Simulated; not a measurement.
This script for a formation energy from the elements of Ag3Au and its elements with the program's Python interface holds a mistake.

Script `formation_ag3au.py`:
```python
"""Is Ag3Au bound against its elements, after relaxing atoms and volume at fixed cell shape."""

from collections import Counter
from dataclasses import dataclass
import warnings

import dft as az
import numpy as np


@dataclass
class Options:
    xc: str = "r2scan"
    cutoff_ev: int = 500
    kspacing: float = 0.16
    filling: str = "cold"
    sigma: float = 0.05


opts = Options()

PHASES = {
    "Ag3Au": (
        [(4.11109, 0.0, 0.0), (0.0, 4.11109, 0.0), (0.0, 0.0, 4.11109)],
        [
            ("Ag", (0.5, 0.0, 0.5)),
            ("Ag", (0.0, 0.5, 0.5)),
            ("Ag", (0.5, 0.5, 0.0)),
            ("Au", (0.0, 0.0, 0.0)),
        ],
    ),
    "Ag": (
        [(0.0, 2.04275, 2.04275), (2.04275, 0.0, 2.04275), (2.04275, 2.04275, 0.0)],
        [
            ("Ag", (0.0, 0.0, 0.0)),
        ],
    ),
    "Au": (
        [(0.0, 2.035, 2.035), (2.035, 0.0, 2.035), (2.035, 2.035, 0.0)],
        [
            ("Au", (0.0, 0.0, 0.0)),
        ],
    ),
}


def build(vectors, sites):
    crystal = az.Crystal(lattice=az.Lattice.of(vectors))
    for symbol, position in sites:
        crystal = crystal.atom(symbol, position)
    return crystal


def solve(name, crystal):
    calc = (
        crystal.calculation()
        .functional(opts.xc)
        .basis(opts.cutoff_ev)
        .kpoints(spacing=opts.kspacing)
        .occupations(opts.filling, width=opts.sigma)
        .stress()
    )
    calc = calc.relax(force_tolerance=0.03, max_steps=30, fix_cell=["shape"])
    return calc.run(nproc=4, threads=1, backend="cpu")


def counts(outcome):
    return Counter(site.symbol for site in outcome.lattice.sites)

def formation_energy(outcome, mu):
    n = counts(outcome)
    return (outcome.report["energy_sigma0_ev"] - sum(k * mu[element] for element, k in n.items())) / sum(n.values())


def volume_per_atom(outcome):
    return abs(np.linalg.det(outcome.lattice.cell_ang)) / len(outcome.lattice.sites)

warnings.simplefilter("ignore", az.DeckWarning)

phases = {name: build(*cell) for name, cell in PHASES.items()}

done = {}
for name, crystal in phases.items():
    done[name] = solve(name, crystal)
    print(f"{name}: {done[name].report['energy_sigma0_ev']:.4f} eV, {len(done[name].lattice.sites)} atoms")

# energy of one atom in its reference phase
references = {"Ag": "Ag", "Au": "Au"}
mu = {element: done[name].report["energy_sigma0_ev"] / len(done[name].lattice.sites) for element, name in references.items()}

target = done["Ag3Au"]
heat = formation_energy(target, mu)
rows = [(name, len(o.lattice.sites), volume_per_atom(o), formation_energy(o, mu)) for name, o in done.items()]
print("     phase       atoms  V (A^3/atom)  E_form (eV/atom)")
for row in rows:
    print(f"{str(row[0]):>10}  {row[1]:10d}  {row[2]:12.3f}  {row[3]:16.4f}")
```

```console
$ python formation_ag3au.py
Traceback (most recent call last):
  File "formation_ag3au.py", line 84, in <module>
    done[name] = solve(name, crystal)
                 ~~~~~^^^^^^^^^^^^^^^
  File "formation_ag3au.py", line 64, in solve
    return calc.run(nproc=4, threads=1, backend="cpu")
           ~~~~~~~~^^^^^^^^^^^^^^^^^^^^^^^^^^^^^^^^^^^
TypeError: Calculation.run() got an unexpected keyword argument 'nproc'
```

Find the fault and give the corrected script.

The fault: run() has no such keyword. Mended:

```diff
--- before
+++ after
@@ -63,3 +63,3 @@
     calc = calc.relax(force_tolerance=0.03, max_steps=30, fix_cell=["shape"])
-    return calc.run(nproc=4, threads=1, backend="cpu")
+    return calc.run(threads=1, backend="cpu")
```

The mended script runs so:

```console
$ python formation_ag3au.py
Ag3Au: -35975.5697 eV, 4 atoms
Ag: -7603.9406 eV, 1 atoms
Au: -13163.5060 eV, 1 atoms
     phase       atoms  V (A^3/atom)  E_form (eV/atom)
     Ag3Au           4        17.319           -0.0605
        Ag           1        17.292            0.0000
        Au           1        17.535            0.0000
```

Reading the output:
- Total energies depend on the potentials; only differences at equal settings carry meaning.
- Atoms and volume are relaxed with the cell's shape held, which in cells of lower than cubic symmetry can hide stresses and shift volumes.
- Spin-orbit coupling, which matters for elements this heavy, is left out.
- The cells come from databases of deposited and of computed structures, and not all need be stable phases.
- The compound is the structure given, not necessarily its lowest; energies are at zero temperature, with no correction for gases. A semilocal functional's error on such energies is often 0.05 to 0.1 eV an atom, and 0.1 to 0.3 eV against gases such as O2 or F2.
- Wall time of the script: 91 s on 1 thread of Arm Neoverse V2, with other jobs on the host, peak memory 0.64 GiB.
